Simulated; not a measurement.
Crystal: LaSi3Ir.

```
CELL_PARAMETERS angstrom
-2.13900 2.13900 4.91500
2.13900 -2.13900 4.91500
2.13900 2.13900 -4.91500
ATOMIC_POSITIONS crystal
Ir 0.65530 0.65530 0.00000
La 0.00000 0.00000 0.00000
Si 0.41120 0.41120 0.00000
Si 0.26150 0.76150 0.50000
Si 0.76150 0.26150 0.50000
```

- Program: an electronic-structure code
- Task: relaxation of cell and atoms
- Functional: PBEsol
- Potentials or basis: built-in PAW
- Cutoff: 420 eV (not typed: the program's choice for these potentials)
- k mesh: 9 × 9 × 9
- Occupations: fermi-dirac, width 0.05 eV
- Spin: no spin polarisation

At the start: volume 17.99 Å³/atom.

Task: How do energy, volume and symmetry change on relaxing?

Result: It ends after 6 steps and the volume is 17.77 Å³/atom (-1.2 %); space group I4mm (No. 107, to 0.05 Å).

The path:
```tsv
step	energy change (eV)	largest force (eV/Å)	volume (Å³)
1	0.0000	0.3094	89.95
2	-0.0090	0.1125	88.40
3	-0.0105	0.0307	88.77
4	-0.0107	0.0115	88.85
5	-0.0107	0.0023	88.83
6	-0.0105	0.0023	88.83
```

Final structure:
```xyz
5
Lattice="-2.1275 2.1275 4.9064 2.1275 -2.1275 4.9064 2.1275 2.1275 -4.9064" Properties=species:S:1:pos:R:3 pbc="T T T"
Ir    0.0000    0.0000    6.4140
La    0.0000    0.0000   -0.0107
Si    0.0000    0.0000    4.0463
Si    2.1275    0.0000    2.5739
Si    0.0000    2.1275    2.5739
```

Caveat: the plane-wave basis is chosen anew once the cell has moved, so the energies of steps on either side of that aren't comparable; the PAW data sets come from PBE, with cores solved anew for the run's functional, which leaves a small shift of forces and pressure.

The PBEsol cell relaxation behind this (5 atoms in its input) took 51 s (wall time) on 2 threads of Intel Xeon Platinum 8375C (Ice Lake), with a peak memory of 0.56 GiB. Launch command: `dft run input.yaml --threads 2 --pin off --max-ram 5632MiB --backend cpu --events-out ev --progress --plain --runs-dir out`. The host was shared with other jobs. The program was a development build.
